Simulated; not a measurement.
**Cs$_{2}$O: energy along a strain**

Cs$_{2}$O, R-3m, a = 4.256 Å, c = 18.990 Å (as given, not relaxed at this level: 1.0 GPa, forces to 0.02 eV/Å). The structure is a COD entry; whether it is the stable form wasn't checked. The program: PBE, PAW, 420 eV, Γ-centred 9×9×9 mesh on 3 atoms, Gaussian smearing 0.05 eV; no spin polarisation. Cell vectors (Å): 2.128 1.229 6.330; -2.128 1.229 6.330; 0.000 -2.457 6.330. The cell is strained by x per cent times the pattern (0 0 0 0 1 0) in the order xx yy zz yz xz xy (engineering shears), with fractional coordinates held. y is the free energy over the start, V0 = 33.099 Å³/atom. Symmetry makes y even in x.

| x (%) | y (meV/atom) |
| --- | --- |
| -6.00 | ? |
| -3.00 | 1.02 |
| 0.00 | 0.00 |
| 1.50 | 0.25 |
| 3.75 | 1.59 |
| 4.50 | 2.29 |
| 5.25 | 3.13 |

**Question.** Fit y = c2 x² + c4 x⁴ to the other rows, get the stiffness along the pattern, and predict the missing energy.

**Answer.** Least squares on the rows shown. y = 0.1126 x² + 3.379×10⁻⁵ x⁴. The clamped-ion stiffness p·C·p = 2 × 1.126 eV × 160.2 / 33.099 Å³ = 10.9 GPa, which is C55 in these axes (second derivative at the start, which stands under stress). At x = -6.00 the fit asked for gives 4.10 meV/atom. The run gave 4.09 meV/atom, so the fit is 0.01 meV/atom too high, a small miss on the scale of the series.

Run times: 7 of the runs behind this (PBE single point; inputs of 3 atoms) took 3.3 to 13 s of wall time each (median 13 s), on one thread (processor not recorded). The program was a development build.
